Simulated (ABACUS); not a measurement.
Pa in ABACUS: convergence with smearing sigma

The system is Pa.

```
Pa
1.0
    -1.96250    1.96250    1.61900
     1.96250   -1.96250    1.61900
     1.96250    1.96250   -1.61900
Pa
1
Direct
  0.00000 0.00000 0.00000
```

```yaml
Program: ABACUS 3.10.1
Task: convergence study
Functional: PBEsol
Potentials_or_basis: unnamed-code NC PBE, unnamed-code NC actinides
Cutoff: 1361 eV
Density_cutoff: 5442 eV
Basis: DZP LCAO (the cutoffs set its grid)
k_mesh: 10 × 10 × 10
Occupations: fermi-dirac, width 0.272114 eV
Spin: no spin polarisation
```

These are the settings of the first run; the series varies smearing sigma, with any setting tied to it.

Hardware: 4 MPI ranks on Intel(R) Xeon(R) Platinum 8375C CPU @ 2.90GHz (Ice Lake) (shared host).

Task: The values tried are 0.02 Ry, 0.015 Ry, 0.01 Ry, 0.007 Ry, 0.005 Ry, 0.003 Ry, 0.002 Ry, 0.001 Ry, loosest first. From which on does the pressure stay within 0.1 GPa of the tightest run that finished?

Result: From 0.003 Ry on.

```
smearing sigma  energy less the tightest run, at zero smearing (meV/atom)  pressure (GPa)  SCF cycles  CPU time (s)
       0.02 Ry                                                      11.56           -2.44          10            61
      0.015 Ry                                                       7.58           -3.48          10            55
       0.01 Ry                                                       3.09           -4.12          10            57
      0.007 Ry                                                       1.33           -4.30          10            64
      0.005 Ry                                                       0.51           -4.33           9            54
      0.003 Ry                                                      -0.07           -4.30          10            52
      0.002 Ry                                                      -0.15           -4.26          10            57
      0.001 Ry                                                       0.00           -4.22          10            56
```

Against the tightest run, the energy stays within 1 meV/atom from 0.005 Ry on. Narrower smearing needs a denser k mesh, so at a fixed mesh the narrowest width isn't the most accurate. The tightest run that finished is the yardstick and may itself not be fully converged.

Caveat, for the tightest run too: the atomic orbitals were generated for these runs and aren't a published set; the potentials were made for another functional, which shifts forces and pressure; the basis of atomic orbitals isn't converged, which shifts pressures, moduli and gaps.
